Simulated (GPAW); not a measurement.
# Ta (Im-3m) in GPAW: equation of state with r2SCAN

Aim: the equation of state of Ta with r2SCAN.

Everything below comes from runs of GPAW 26.7.0. Logs are shortened: lines on timing, memory, paths and dates and some standing lists are left out, and cuts for length are marked. The log counts tension as positive stress, the text compression.

## 1. The crystal as given

Symmetry: Im-3m, No. 229, cubic system. Conventional cell: a = 3.303 Å, b = 3.303 Å, c = 3.303 Å, α = 90.00°, β = 90.00°, γ = 90.00°. Around Ta (site symmetry m-3m) lie 8 Ta at 2.86 Å.

## 2. Equation of state, r2SCAN

Contents of run.py:

```python
from ase import Atoms
from ase.eos import EquationOfState
from ase.io import Trajectory
from ase.units import GPa
from gpaw import GPAW, PW

atoms = Atoms(['Ta'],
              cell=[[-1.65128, 1.65128, 1.65128],
                    [1.65128, -1.65128, 1.65128],
                    [1.65128, 1.65128, -1.65128]],
              scaled_positions=[[0.0, 0.0, 0.0]],
              pbc=True)

traj = Trajectory('eos.traj', 'w')
volumes, energies = [], []
for x in [0.94, 0.96, 0.98, 1.0, 1.02, 1.04, 1.06]:
    a = atoms.copy()
    a.set_cell(atoms.cell * x**(1 / 3), scale_atoms=True)
    calc = GPAW(mode=PW(600),
                xc='MGGA_X_R2SCAN+MGGA_C_R2SCAN',
                kpts={'size': (11, 11, 11), 'gamma': True},
                occupations={'name': 'fermi-dirac', 'width': 0.05},
                nbands=15,
                convergence={'density': 1e-05, 'energy': 1e-05},
                maxiter=150,
                txt=f'eos-{x:.2f}.txt')
    a.calc = calc
    energies.append(a.get_potential_energy(force_consistent=True))
    volumes.append(a.get_volume())
    p = -a.get_stress()[:3].mean() / GPa
    calc.write(f'eos-{x:.2f}.gpw')
    traj.write(a)
    print(f'{x:.2f} {volumes[-1]:10.4f} A^3 {energies[-1]:14.6f} eV {p:9.3f} GPa', flush=True)

v0, e0, B = EquationOfState(volumes, energies, eos='birchmurnaghan').fit()
print(f'V0 = {v0:.4f} A^3, E0 = {e0:.6f} eV, B0 = {B / GPa:.2f} GPa')
```

Potentials or basis: GPAW PAW data sets (gpaw-data 1.2.1), pw.

Run with:

```sh
OMP_NUM_THREADS=1 python run.py
```

The program printed:

```text
__  _  _
 | _ |_)|_||  |
 |__||  | ||/\| - 26.7.0

Input parameters:
  mode=PW(ecut=600.0),
  convergence={'density': 1e-05, 'energy': 1e-05},
  kpts=MonkhorstPack(size=(11, 11, 11), gamma=True),
  maxiter=150,
  nbands=15,
  occupations=Occupations(name='fermi-dirac', width=0.05),
  xc=XC(name='MGGA_X_R2SCAN+MGGA_C_R2SCAN')

Diagonalizing LCAO Hamiltonian
Converting LCAO to pw mode

       Ta

Atoms  # Å, Bohr magnetons
|   | symbol |        x |        y |        z |    initial magnetic moments |
|---|--------|----------|----------|----------|-----------------------------|
| 0 |     Ta | 0.000000 | 0.000000 | 0.000000 | ( 0.0000,  0.0000,  0.0000) |

Unit cell  # Å
| periodic |         x |         y |         z |  lengths |     angles |
|----------|-----------|-----------|-----------|----------|------------|
|      yes | -1.617571 |  1.617571 |  1.617571 | 2.801715 | 109.471221 |
|      yes |  1.617571 | -1.617571 |  1.617571 | 2.801715 | 109.471221 |
|      yes |  1.617571 |  1.617571 | -1.617571 | 2.801715 | 109.471221 |

Number of symmetries: 48
Symmetry operations  # r_c * U_cc + t_c -> r_c
|    | kind |            matrix            |
|----|------|------------------------------|
|  0 |  σ   |  1, 1, 1,  0, 0,-1,  0,-1, 0 |
|  1 |  C4  |  1, 1, 1,  0, 0,-1, -1, 0, 0 |
|  2 |  C2  |  1, 1, 1,  0,-1, 0,  0, 0,-1 |
|  3 |  S6  |  1, 1, 1,  0,-1, 0, -1, 0, 0 |
|  4 |  S6  |  1, 1, 1, -1, 0, 0,  0, 0,-1 |
|  5 |  C4  |  1, 1, 1, -1, 0, 0,  0,-1, 0 |
|  6 |  E   |  1, 0, 0,  0, 1, 0,  0, 0, 1 |
|  7 |  σ   |  1, 0, 0,  0, 1, 0, -1,-1,-1 |
|  8 |  σ   |  1, 0, 0,  0, 0, 1,  0, 1, 0 |
|  9 |  C3  |  1, 0, 0,  0, 0, 1, -1,-1,-1 |
| 10 |  C3  |  1, 0, 0, -1,-1,-1,  0, 1, 0 |
| 11 |  σ   |  1, 0, 0, -1,-1,-1,  0, 0, 1 |
| 12 |  σ   |  0, 1, 0,  1, 0, 0,  0, 0, 1 |
| 13 |  C2  |  0, 1, 0,  1, 0, 0, -1,-1,-1 |
| 14 |  C3  |  0, 1, 0,  0, 0, 1,  1, 0, 0 |
| 15 |  S4  |  0, 1, 0,  0, 0, 1, -1,-1,-1 |
| 16 |  S4  |  0, 1, 0, -1,-1,-1,  1, 0, 0 |
| 17 |  C3  |  0, 1, 0, -1,-1,-1,  0, 0, 1 |
| 18 |  C3  |  0, 0, 1,  1, 0, 0,  0, 1, 0 |
| 19 |  S4  |  0, 0, 1,  1, 0, 0, -1,-1,-1 |
| 20 |  σ   |  0, 0, 1,  0, 1, 0,  1, 0, 0 |
| 21 |  C3  |  0, 0, 1,  0, 1, 0, -1,-1,-1 |
| 22 |  C2  |  0, 0, 1, -1,-1,-1,  1, 0, 0 |
| 23 |  S4  |  0, 0, 1, -1,-1,-1,  0, 1, 0 |
| 24 |  C4  |  0, 0,-1,  1, 1, 1,  0,-1, 0 |
| 25 |  σ   |  0, 0,-1,  1, 1, 1, -1, 0, 0 |
| 26 |  S6  |  0, 0,-1,  0,-1, 0,  1, 1, 1 |
| 27 |  C2  |  0, 0,-1,  0,-1, 0, -1, 0, 0 |
| 28 |  C4  |  0, 0,-1, -1, 0, 0,  1, 1, 1 |
| 29 |  S6  |  0, 0,-1, -1, 0, 0,  0,-1, 0 |
| 30 |  S6  |  0,-1, 0,  1, 1, 1,  0, 0,-1 |
| 31 |  C4  |  0,-1, 0,  1, 1, 1, -1, 0, 0 |
| 32 |  C4  |  0,-1, 0,  0, 0,-1,  1, 1, 1 |
| 33 |  S6  |  0,-1, 0,  0, 0,-1, -1, 0, 0 |
| 34 |  σ   |  0,-1, 0, -1, 0, 0,  1, 1, 1 |
| 35 |  C2  |  0,-1, 0, -1, 0, 0,  0, 0,-1 |
| 36 |  C2  | -1, 0, 0,  1, 1, 1,  0, 0,-1 |
| 37 |  S6  | -1, 0, 0,  1, 1, 1,  0,-1, 0 |
| 38 |  S6  | -1, 0, 0,  0, 0,-1,  1, 1, 1 |
| 39 |  C2  | -1, 0, 0,  0, 0,-1,  0,-1, 0 |
| 40 |  C2  | -1, 0, 0,  0,-1, 0,  1, 1, 1 |
| 41 |  i   | -1, 0, 0,  0,-1, 0,  0, 0,-1 |
| 42 |  S4  | -1,-1,-1,  1, 0, 0,  0, 1, 0 |
| 43 |  C3  | -1,-1,-1,  1, 0, 0,  0, 0, 1 |
| 44 |  C3  | -1,-1,-1,  0, 1, 0,  1, 0, 0 |
| 45 |  σ   | -1,-1,-1,  0, 1, 0,  0, 0, 1 |
| 46 |  S4  | -1,-1,-1,  0, 0, 1,  1, 0, 0 |
| 47 |  C2  | -1,-1,-1,  0, 0, 1,  0, 1, 0 |

BZ-sampling:
  Number of BZ points: 1331
  Number of IBZ points: 56

  Monkhorst-Pack size: [11, 11, 11]
  Monkhorst-Pack shift: [0, 0, 0]

K-points  # in reciprocal-cell coordinates
|     |                                coordinates |     weight |
|-----|--------------------------------------------|------------|
|   0 | (  0.00000000,   0.00000000,   0.00000000) | 0.00075131 |
|   1 | (  0.09090909,   0.00000000,   0.00000000) | 0.00901578 |
|   2 | (  0.09090909,   0.09090909,  -0.09090909) | 0.00450789 |
|   3 | (  0.18181818,   0.00000000,  -0.09090909) | 0.01803156 |
|   4 | (  0.18181818,   0.00000000,   0.00000000) | 0.00901578 |
|   5 | (  0.18181818,   0.09090909,  -0.09090909) | 0.01803156 |
|   6 | (  0.18181818,   0.18181818,  -0.18181818) | 0.00450789 |
|   7 | (  0.27272727,  -0.09090909,  -0.09090909) | 0.00601052 |
|   8 | (  0.27272727,   0.00000000,  -0.09090909) | 0.03606311 |
|   9 | (  0.27272727,   0.00000000,   0.00000000) | 0.00901578 |
| ... |                                            |            |
|  55 | (  0.45454545,   0.45454545,   0.45454545) | 0.00601052 |

Plane wave coefficients: 577
Cutoff: 600.0 eV

Spin-components: 1 (collinear spins)
Bands:           15
Projectors:      6
Spin-degeneracy: 2
Datatype:        complex128

Parallelization:
  kpt:    1
  domain: 1
  band:   1

Density:
  Valence electrons: 13.0
  Components: 1
  Grid points: [16 16 16]
  Charge: 0.0  # |e|

Potential:
  Grid points: [16 16 16]

species:
  Ta:
    name:    Tantalum
    Z:       73.0
    valence: 13
    core:    60
    charge:  0.0  # [|e|]
    compensation charges:
      type: gauss
      rc: 0.42  # [Å]
      lmax: 2
    cutoffs:
      filter: 2.36  # [Å]
      core: 3.45  # [Å]
    projectors
    | kind |    occ | energy [eV] | rcut [Å] |
    |------|--------|-------------|----------|
    |   5s |  2.000 |     -72.790 |    1.365 |
    |   6s |  2.000 |      -5.429 |    1.365 |
    |   5p |  6.000 |     -39.427 |    1.349 |
    |   6p |  0.000 |      -1.396 |    1.349 |
    |   5d |  3.000 |      -3.603 |    1.307 |
    |    d |        |      23.609 |    1.307 |

    Using partial waves for Ta as LCAO basis

Reference energy: -424172.441401  # eV

eigensolver:
  PPCG
  Converge bands: occupied
  niter=2

density mixing:
  MSR1-Mixer
  Pratt-step length: 0.05
  Maximum mixing coefficient: 0.75
  Old densities: 10
  SVD Regularization: 0.005
  Good broyden scale: 1.0
  Trust region scale: 1.0
  Backstep threshold: 4.0
  History deletion threshold: 6.0
  Fourier metric: weight=20.0, sigma=0.015

occupation numbers:
  Fermi-Dirac:
    width: 0.0500  # eV

poisson solver:
  ecut: 4800.0  # eV

xc functional:
  name: MGGA_X_R2SCAN+MGGA_C_R2SCAN with 2 nearest neighbor stencil

convergence criteria:
- Maximum integral of absolute [dens]ity change: 1e-05 electrons / valence electron
- Maximum [total energy] change in last 3 cyles: 1e-05 eV / valence electron
- Maximum integral of absolute [eigenst]ate change: 4e-08 eV^2 / valence electron
maximum number of iterations: 150

SCF iterations
|iter     | |      energy | eigst |  dens |
|---------|-|-------------|-------|-------|
|iter:   1| |  -24.994074 | -0.06 |       |
|iter:   2| |  -23.110374 | -1.89 | -1.35 |
|iter:   3| |  -23.092523 | -2.20 | -1.39 |
|iter:   4| |  -23.100001 | -2.51 | -1.75 |
|iter:   5| |  -23.102507 | -3.94 | -2.38 |
|iter:   6| |  -23.103047 | -4.40 | -2.70 |
|iter:   7| |  -23.103048 | -6.60 | -3.43 |
|iter:   8| |  -23.103048c| -7.48c| -3.93 |
|iter:   9| |  -23.103048c| -8.11c| -5.09c|

Converged in 9 steps
Energy contributions relative to reference atoms: (reference = -424172.441401)

Energy contributions:
  Kinetic:          23.348232
  Coulomb:         -22.006029
  Zero:             -0.280339
  External:          0.000000
  Xc:              -24.161741
  Entropy:          -0.006341
  Spinorbit:         0.000000
  ----------------------------
  Free energy:     -23.106218
  Extrapolated:    -23.103048

dipole moment: (-5.792037, -5.792037, -5.792037)  # |e|*Ang

Fermi level: 12.551
Eigenvalues  # (at kpt = [0.000, 0.000, 0.000])
| band index |      eig [eV] | occ [0-2] |
|------------|---------------|-----------|
|          0 |       -56.113 |     2.000 |
|          1 |       -21.457 |     2.000 |
|          2 |       -21.457 |     2.000 |
|          3 |       -21.457 |     2.000 |
|          4 |         4.097 |     2.000 |
|          5 |        13.393 |     0.000 |
|          6 |        13.393 |     0.000 |
|          7 |        13.393 |     0.000 |
|          8 |        17.074 |     0.000 |
|          9 |        17.074 |     0.000 |
|         10 |        28.510 |     0.000 |
|         11 |        28.510 |     0.000 |
|         12 |        28.510 |     0.000 |
|        ... |               |           |
|         14 |        40.707 |     0.000 |

No gap
No difference between direct/indirect transitions

Stress tensor  # eV/Ang^3
|         x |         y |         z |
|-----------|-----------|-----------|
| -0.096005 | -0.000000 | -0.000000 |
| -0.000000 | -0.096005 |  0.000000 |
| -0.000000 |  0.000000 | -0.096005 |

# Writing to eos-0.94.gpw (mode='')
```

Wall time 4.1 min (1 thread of Arm Neoverse V1, shared host); peak memory 0.85 GiB.

What came out:

| Quantity | Value |
| --- | --- |
| Equilibrium volume | 18.12 Å³/atom (rough: see the caveat) |
| Bulk modulus | 200 GPa (rough) |

Energy against volume, from the lowest point:
```csv
volume (Å³/atom),energy (meV/atom)
16.930,53.85
17.290,25.23
17.650,7.50
18.010,0.00
18.371,1.63
18.731,11.62
19.091,29.30
```

Caveat: the PAW data sets were made with another functional, which shifts forces and pressure a little. Spin-orbit coupling is left out, which matters for the levels of Ta.
